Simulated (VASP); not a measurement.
SrBi3:

```
Sr Bi
1.0
     5.05222    0.00000    0.00000
     0.00000    5.05222    0.00000
     0.00000    0.00000    5.05222
Sr Bi
1 3
Direct
  0.00000 0.00000 0.00000
  0.50000 0.50000 0.00000
  0.50000 0.00000 0.50000
  0.00000 0.50000 0.50000
```

The cell is a database's computed one.

| Property | Result |
| --- | --- |
| Program | VASP 6.6.1 |
| Task | relaxation of cell and atoms |
| Functional | AM05 |
| Potentials or basis | VASP PAW PBE potentials, release 64 (Sr_sv, Bi_d) |
| Cutoff | 600 eV |
| k mesh | 8 × 8 × 8 |
| Occupations | gaussian, width 0.03 eV |
| Spin | no spin polarisation |

At the start: pressure -1.4 GPa; volume 32.24 Å³/atom.

Problem. How do energy, volume and symmetry change on relaxing?

Solution. Over 3 steps the energy falls by 4.8 meV/atom and the volume is 31.18 Å³/atom (-3.3 %); space group Pm-3m (No. 221, to 0.05 Å).

The path:
```
step  energy change (eV)  largest force (eV/Å)  pressure (GPa)  volume (Å³)
   1              0.0000                0.0000           -1.41       128.96
   2             -0.0180                0.0000            0.37       123.74
   3             -0.0192                0.0000            0.03       124.73
```

Final structure:
```cif
data_structure
_symmetry_space_group_name_H-M 'P 1'
_symmetry_Int_Tables_number 1
_cell_length_a 4.9965
_cell_length_b 4.9965
_cell_length_c 4.9965
_cell_angle_alpha 90.000
_cell_angle_beta 90.000
_cell_angle_gamma 90.000
_cell_volume 124.73
loop_
_atom_site_label
_atom_site_type_symbol
_atom_site_fract_x
_atom_site_fract_y
_atom_site_fract_z
_atom_site_occupancy
Sr1 Sr 0.00000 0.00000 0.00000 1
Bi1 Bi 0.50000 0.50000 0.00000 1
Bi2 Bi 0.50000 0.00000 0.50000 1
Bi3 Bi 0.00000 0.50000 0.50000 1
```

Caveat: the PAW data sets were made with another functional, which shifts forces and pressure a little.

The AM05 cell relaxation behind this (4 atoms in its input) needed 6.2 min of wall time on one MPI rank of Intel Xeon Platinum 8259CL (Skylake/Cascade Lake). The command was `mpirun -np 1 vasp_std > vasp.out`. The host was shared with other jobs, which can slow a run.
